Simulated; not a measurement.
Level of theory: DFT PBE, scalar-relativistic, plane waves, PAW. Settings: cutoff 420 eV, Γ-centred meshes spaced at most about 0.3 Å⁻¹, and about 0.25 Å⁻¹ or finer for metals (2π included), Gaussian smearing. No spin polarisation in the final relaxations.

All energies are static (0 K, no zero-point motion).

Compare these two cells of TiGe2, each relaxed at this level.

A.

```
Ti Ge
1.0
     2.89920    0.00000    0.00000
     0.00000    2.89920    0.00000
     0.00000    0.00000    6.16939
Ti Ge
1 2
Cartesian
  1.4496 1.4496 3.0847
  0.0000 0.0000 4.9169
  0.0000 0.0000 1.2525
```

B.

```
Ti Ge
1.0
     3.59641    0.00000    0.00000
     0.00000    3.59641    0.00000
     0.00000    0.00000    8.52743
Ti Ge
2 4
Direct
  0.00000 0.00000 0.75282
  0.00000 0.00000 0.24718
  0.50000 0.00000 0.00000
  0.00000 0.50000 0.00000
  0.50000 0.50000 0.64608
  0.50000 0.50000 0.35392
```

Question: Which would you expect to be lower, and how large is the difference?

Answer: A is lower, by 185 meV/atom. A has space group P4/mmm (No. 123), 17.3 Å³/atom and no gap on its mesh; B has space group P4/mmm (No. 123), 18.4 Å³/atom and no gap. Counting Ge atoms around Ti (those within 1.25 times the shortest such distance or 1.15 times the sum of covalent radii, 1.27 where that leaves under three), A and B both have Ti 8. A holds Ge–Ge pairs (shortest 2.50 Å); B holds Ge–Ge nets (shortest 2.49 Å). The denser one is the lower, and pressure would at first widen the difference. Both come from invented guesses. A third cell relaxed alike, in Fddd (a cell as deposited in COD), lies 109 meV/atom below the lower of the two.

Cells relaxed within their symmetry can be saddle points.

The preference for A doesn't come from the number of Ti–Ge contacts, which is the same in both cells, nor evidently from the shortest Ge–Ge bonds, which are nearly equal. The clearer contrast is in the metal sublattice. Ti atoms in A form a square net with a repeat of 2.89920 Å, close to the spacing in elemental titanium, whereas the in-plane repeat in B is 3.59641 Å. Direct Ti d–d overlap, added to Ti d–Ge p bonding, probably accounts for much of A's advantage and its smaller volume. B instead invests more in Ge–Ge bonding, combining a square net with pairs, which seems not to compensate.

Neither arrangement is a candidate ground state, since the Fddd cell lies 109 meV/atom below A. That agrees with the known preference of TiGe2 for the C54 (TiSi2-type) structure, whose efficiently packed layers give Ti more Ge neighbours and favour d–p hybridisation. The total energies alone can't separate the Ti–Ti contribution from the cost of the different Ge frameworks.

Time and hardware: 3 of the runs behind this (PBE cell relaxation; inputs of 3 to 6 atoms) took 72 s to 5.8 min of wall time each, on one thread of Arm Neoverse V2. Launch command: `dft run input.yaml --threads 1 --pin off --max-ram 2560MiB --backend cpu --events-out ev --progress --plain --runs-dir out`. The hosts were shared, and the program was a development build.
